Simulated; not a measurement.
**MgPd: an elastic constant from a strain scan**

Level of theory: DFT r2SCAN, scalar-relativistic, plane waves, PAW. Settings: plane waves to 500 eV, k-mesh 16×16×16 (Γ-centred), Gaussian smearing 0.15 eV. No spin polarisation. Energies are free energies at this smearing, counted from the undisturbed cell; pressure is positive in compression.

The undisturbed cell (as given, not relaxed at this level; it stands at -0.5 GPa, and it needn't be the usual structure):

```
Mg Pd
1.0
     3.16000    0.00000    0.00000
     0.00000    3.16000    0.00000
     0.00000    0.00000    3.16000
Mg Pd
1 1
Direct
  0.00000 0.00000 0.00000
  0.50000 0.50000 0.50000
```

The cell is strained by ε times the Voigt pattern (1, 1, 0, 0, 0, 0) (xx, yy, zz, yz, xz, xy; engineering shear) with fractional coordinates fixed. The cell holds 2 atoms in V0 = 31.55 Å³. The stress column is τ = (1/V0) dE/dε, got from the stress tensor σ (compression positive) at each point as −det(1 + εP) σ : P(1 + εP)⁻¹, with P the pattern as a tensor.

```
      ε  ΔE (meV/atom)  τ (GPa)
-0.1000        256.009  -62.644
-0.0750        130.244  -40.598
-0.0500         51.702  -23.825
-0.0250         10.517  -10.060
 0.0000          0.000    1.091
 0.0250         14.246   10.206
 0.0500         48.924   17.739
 0.0750        100.703   24.177
 0.0875        132.263   27.066
 0.1000              ?        ?
```

**Question.** Which combination of elastic constants does this scan measure, and how large is it?

**Answer.** For small ε, τ = τ0 + Kε with K = pᵀCp, which for this pattern is 2(C11 + C12) in the cubic axes. The parabola through τ at ε = -0.0250, 0 and 0.0250 has slope K = 405 GPa at zero. The energies per cell, E = NΔE, of the same two points give K = 2[E(ε₊)/ε₊ − E(ε₋)/ε₋]/[(ε₊ − ε₋)V0] = 402 GPa, in agreement.

**Question.** Predict the withheld row at ε = 0.1000 from the harmonic law, and compare.

**Answer.** ΔE = V0(τ0 ε + Kε²/2)/N = 210.322 meV/atom and τ = 41.62 GPa. The calculation gives 167.234 meV/atom and 29.71 GPa: the energy lies 20 % below the harmonic value, as bonds soften when stretched.

In a metal these slopes depend on the k mesh and the smearing.

Run times: 10 of the runs behind this (r2SCAN single point; inputs of 2 atoms) took 12 to 40 s of wall time each (median 23 s), on one thread of Arm Neoverse V2 or virtual AMD Turin (Zen 5). Launch command: `dft run input.yaml --threads 1 --pin off --max-ram 2560MiB --backend cpu --events-out ev --progress --plain --runs-dir out`. The hosts were shared, so the times are rough. The program was a development build.
